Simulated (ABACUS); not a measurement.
Write the native input for ABACUS 3.10.1 that does the following.

```
Task                                          : single point
Functional                                    : PBE
Potentials or basis                           : PseudoDojo NC SR 0.4.1 PBE standard
Cutoff                                        : 1333 eV
Density cutoff                                : 5333 eV
Basis                                         : plane waves
k mesh                                        : 8 × 8 × 8
Occupations                                   : fermi-dirac, width 0.05 eV
Spin                                          : collinear spin, ferromagnetic start
Starting moments                              : [0.0, 1.0, 1.0, 1.0] μB
Radial cutoff of the potentials (pseudo_rcut) : 10 bohr
SCF threshold on the density                  : 1e-08
Max SCF steps                                 : 100
Eigensolver                                   : dav
Mixing                                        : broyden
Mixing share                                  : 0.4
Symmetry key                                  : 1
```

The system is Ni3Sn.

```
CELL_PARAMETERS angstrom
0.00000 2.99000 2.99000
2.99000 0.00000 2.99000
2.99000 2.99000 0.00000
ATOMIC_POSITIONS crystal
Sn 0.00000 0.00000 0.00000
Ni 0.75000 0.75000 0.75000
Ni 0.25000 0.25000 0.25000
Ni 0.50000 0.50000 0.50000
```

One way to write it, as run:

INPUT

```
INPUT_PARAMETERS
suffix              Ni3Sn
calculation         scf
basis_type          pw
pseudo_dir          ./
symmetry            1
dft_functional      pbe
ecutwfc             98
pseudo_rcut         10
nspin               2
nbands              43
ks_solver           dav
smearing_method     fd
smearing_sigma      0.00367493
scf_thr             1e-08
scf_nmax            100
mixing_type         broyden
mixing_beta         0.4
cal_force           1
cal_stress          1
out_chg             1
out_pot             2
out_elf             1
```

STRU

```
ATOMIC_SPECIES
Sn 118.7100 Sn.upf
Ni 58.6934 Ni.upf

LATTICE_CONSTANT
1.8897261246

LATTICE_VECTORS
0.0000000000 2.9900000000 2.9900000000
2.9900000000 0.0000000000 2.9900000000
2.9900000000 2.9900000000 0.0000000000

ATOMIC_POSITIONS
Direct

Sn
0.0
1
0.0000000000 0.0000000000 0.0000000000 1 1 1 mag 0

Ni
0.0
3
0.7500000000 0.7500000000 0.7500000000 1 1 1 mag 1
0.2500000000 0.2500000000 0.2500000000 1 1 1 mag 1
0.5000000000 0.5000000000 0.5000000000 1 1 1 mag 1
```

KPT

```
K_POINTS
0
Gamma
8 8 8 0 0 0
```

Potentials or basis: PseudoDojo NC SR 0.4.1 PBE standard, plane waves.

Run with:

```bash
$ OMP_NUM_THREADS=1 mpirun -np 4 abacus > log
```

It gave:

The pressure is -2.7 GPa. The band gap on the k mesh is none (metal or under the smearing width). The net moment is 0.00 μB per cell. The absolute moment is 0.00 μB per cell.

Wall time 69 s on 4 MPI ranks on Intel(R) Xeon(R) 6975P-C (Granite Rapids) (shared host), peak memory 0.56 GiB a rank.
